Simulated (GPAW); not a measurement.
Wanted: an ASE script for a GPAW 26.7.0 run.

- Task: phonons
- Functional: SCAN
- Dispersion: D3
- Potentials or basis: GPAW PAW data sets (gpaw-data 1.2.1), other valence
- Cutoff: 510 eV
- Basis: pw
- k mesh: 9 × 9 × 9
- Occupations: fermi-dirac, width 0.05 eV
- Spin: no spin polarisation
- random start of the orbitals: yes
- Maxiter: 100
- Convergence: density=1e-06 eigenstates=1e-09
- Supercell: 1 × 1 × 1
- Supercell k mesh: 9 × 9 × 9
- Displacement: 0.01
- Relaxed first: cell
- Mixer: msr1 nmaxold=20
- Data set: Ru 8

Crystal: SiRu.

```xyz
2
Lattice="2.9161 0.0000 0.0000 0.0000 2.9161 0.0000 0.0000 0.0000 2.9161" Properties=species:S:1:pos:R:3 pbc="T T T"
Ru    0.0000    0.0000    0.0000
Si    1.4581    1.4581    1.4581
```

The cell comes from a database or a generator and needn't be the stable form of this composition.

The input as run:

run.py

```python
import json
import numpy as np
from ase import Atoms
from ase.calculators.mixing import SumCalculator
from ase.constraints import FixSymmetry
from ase.filters import FrechetCellFilter
from ase.io import write
from ase.optimize import BFGS
from ase.spacegroup import crystal
from dftd3.ase import DFTD3
from phonopy import Phonopy
from phonopy.structure.atoms import PhonopyAtoms
from gpaw import GPAW, PW

# Ru 1a
# Si 1b
atoms = crystal(['Ru', 'Si'],
                basis=[[0.0, 0.0, 0.0],
                       [0.5, 0.5, 0.5]],
                spacegroup=221, setting=1,  # Pm-3m
                cellpar=[2.91612407, 2.91612407, 2.91612407, 90.0, 90.0, 90.0],
                primitive_cell=True)

calc = GPAW(mode=PW(510),
            xc='MGGA_X_SCAN+MGGA_C_SCAN',
            kpts={'size': (9, 9, 9), 'gamma': True},
            occupations={'name': 'fermi-dirac', 'width': 0.05},
            setups={'Ru': '8'},
            nbands=-16,
            convergence={'density': 1e-06, 'eigenstates': 1e-09},
            mixer={'backend': 'msr1', 'nmaxold': 20},
            random=True,
            maxiter=100,
            txt='gpaw.txt')
atoms.calc = SumCalculator([calc, DFTD3(method='scan', damping='d3zero')])
atoms.set_constraint(FixSymmetry(atoms))
BFGS(FrechetCellFilter(atoms), trajectory='relax.traj', logfile='-').run(fmax=0.005, steps=40)
atoms.set_constraint()
energy = atoms.get_potential_energy()
forces = atoms.get_forces()
stress = atoms.get_stress()
calc.write('gs.gpw')
write('result.traj', atoms)
print('Cell:', atoms.cell.cellpar().round(4))
print(atoms.get_scaled_positions().round(5))

def force_constants(scale):
    unit = PhonopyAtoms(symbols=atoms.get_chemical_symbols(), cell=atoms.cell[:] * scale**(1 / 3),
                        scaled_positions=atoms.get_scaled_positions())
    ph = Phonopy(unit, supercell_matrix=np.diag([1, 1, 1]), primitive_matrix=np.eye(3), symprec=1e-4)
    ph.generate_displacements(distance=0.01)
    forces = []
    for i, sc in enumerate(ph.supercells_with_displacements):
        a = Atoms(sc.symbols, cell=sc.cell, scaled_positions=sc.scaled_positions, pbc=True)
        c = GPAW(mode=PW(510),
                 xc='MGGA_X_SCAN+MGGA_C_SCAN',
                 kpts={'size': (9, 9, 9), 'gamma': True},
                 occupations={'name': 'fermi-dirac', 'width': 0.05},
                 setups={'Ru': '8'},
                 nbands=-16,
                 convergence={'density': 1e-06, 'eigenstates': 1e-09},
                 mixer={'backend': 'msr1', 'nmaxold': 20},
                 random=True,
                 maxiter=100,
                 txt=f'disp-{scale:.3f}-{i:02d}.txt')
        a.calc = SumCalculator([c, DFTD3(method='scan', damping='d3zero')])
        f = a.get_forces()
        forces.append(f - f.mean(axis=0))
        print(f'displacement {i}: drift', f.mean(axis=0).round(5), flush=True)
    ph.forces = forces
    ph.produce_force_constants()
    ph.symmetrize_force_constants()
    return ph

qpoints = [[0.0, 0.0, 0.0]]
results = {}
for scale in [1.0]:
    ph = force_constants(scale)
    ph.run_qpoints(qpoints)
    nu = ph.qpoints.frequencies * 33.35641  # THz to cm^-1
    results[f'{scale:.3f}'] = nu.tolist()
    for qp, f in zip(qpoints, nu):
        print(scale, np.round(qp, 4), f.round(2))
json.dump(results, open('phonons.json', 'w'))
```

Potentials or basis: GPAW PAW data sets (gpaw-data 1.2.1), other valence, pw.

Command:

```sh
$ OMP_NUM_THREADS=1 python run.py
```

It gave:

```yaml
Relaxed_volume: 12.33 Å³/atom
Relaxed_cell: a = 2.911 Å, b = 2.911 Å, c = 2.911 Å, α = 90.00°, β = 90.00°, γ = 90.00°
Space_group_after_relaxing_to_0.05_Å: Pm-3m (No. 221)
Pressure_after_relaxing: 0.0 GPa
Band_gap_on_the_k_mesh: none (metal or under the smearing width)
Highest_phonon_frequency_at_Γ: 267 cm⁻¹
Dispersion_energy_per_atom: -0.143 eV
```

Caveat: the cutoff is short for stress and forces, so pressures can be off by a GPa or more; the PAW data sets were made with another functional, which shifts forces and pressure a little; pairwise dispersion overbinds metals, which lowers pressure and volume.

Run time: 6.7 min on 1 thread of Arm Neoverse N1, on a shared host, peak memory 0.83 GiB.
